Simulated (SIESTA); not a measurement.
The system is LaN.

```xyz
4
Lattice="4.4585 0.0000 0.0000 0.0000 4.4585 0.0000 0.0000 0.0000 3.7561" Properties=species:S:1:pos:R:3 pbc="T T T"
La    0.0000    2.2292    2.7739
La    2.2292    0.0000    0.9822
N     0.0000    0.0000    0.0000
N     2.2292    2.2292    0.0000
```

The cell comes from a database or a generator and needn't be the stable form of this composition.

Base run:

- Program: SIESTA 5.4.2
- Functional: BLYP
- Potentials or basis: PseudoDojo 0.4 standard (PBE files)
- Basis: DZP (energy shift 0.003 Ry; two zetas on semicore shells)
- Grid cutoff: 800 Ry
- Energy shift: 0.003 Ry
- k mesh: 6 × 6 × 7
- Occupations: fermi-dirac, width 0.05 eV
- Spin: no spin polarisation

Its results: band gap on the k mesh 1.20 eV, indirect (least direct gap 1.42 eV); pressure 13.3 GPa; largest force 0.871 eV/Å.

Task: The run is repeated on the same cell with these changes: functional from BLYP to PBEsol; potentials or basis from PseudoDojo 0.4 standard (PBE files) to PseudoDojo 0.4 standard (PBEsol files). What comes out?

Result: Band gap on the k mesh 1.08 eV, indirect (least direct gap 1.30 eV); pressure 3.7 GPa; largest force 0.572 eV/Å.

Caveats: spin-orbit coupling is left out, which moves the levels of the heavy elements; the basis of atomic orbitals isn't converged, which shifts pressures, moduli and gaps; the potentials were made for another functional, which shifts forces and pressure (some runs).

A k mesh can miss the band edges.

Not every run made on this cell is shown here.

Wall time of the runs with 4 atoms in the input: BLYP band structure, 6.1 min; PBEsol band structure, 6.6 min. They ran on one thread of Intel Xeon at 2.5 GHz (Skylake/Cascade Lake). Launch command: `siesta < LaN.fdf > LaN.out 2>&1`. The times give a sense of scale, and aren't a controlled comparison. The hosts were shared with other jobs, which can slow a run.
